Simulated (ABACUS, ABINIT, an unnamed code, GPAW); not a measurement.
# TiAu: programs and potentials compared

```
Au Ti
1.0
     3.25400    0.00000    0.00000
     0.00000    3.25400    0.00000
     0.00000    0.00000    3.25400
Au Ti
1 1
Cartesian
  0.0000 0.0000 0.0000
  1.6270 1.6270 1.6270
```

Measurements of this composition are mostly on another form, of space group No. 51.

Alike in all runs: task single point; functional PBEsol; k mesh 8 × 8 × 8; occupations fermi-dirac, width 0.05 eV; no spin polarisation; no spin-orbit coupling. Pressure is positive in compression and, in plane waves, holds the error of the finite cutoff.

```tsv
program and potentials	plane-wave cutoff (eV)	notes	band gap (eV)	pressure (GPa)
ABINIT, PseudoDojo NC SR PBEsol v0.4.1 standard	1143	15.5 valence electrons an atom on average	no gap	-5.12
GPAW, PAW data sets generated for this functional	600	11.5 valence electrons an atom on average	no gap	-4.48
unnamed code, all-electron LAPW, scalar-relativistic	-	-	no gap	-4.99
ABACUS, PseudoDojo NC SR 0.4.1 PBEsol standard, plane waves	1143	15.5 valence electrons an atom on average	no gap	-5.13
```

None finds a gap. The pressure spans -5.13 (ABACUS, PseudoDojo NC SR 0.4.1 PBEsol standard, plane waves) to -4.48 GPa (GPAW, PAW data sets generated for this functional), with all-electron results at -4.99.

Differences between rows come from potentials, basis sets and numerical settings, since the functional is the same but for its coding. Runs on potential files found faulty are left out.

Wall-clock times with 2 atoms in the input: PBEsol single point in the unnamed code, 12 s on one thread. Each time covers all that its run computed. The hosts were shared, so the times are rough. The unnamed code was a development build.
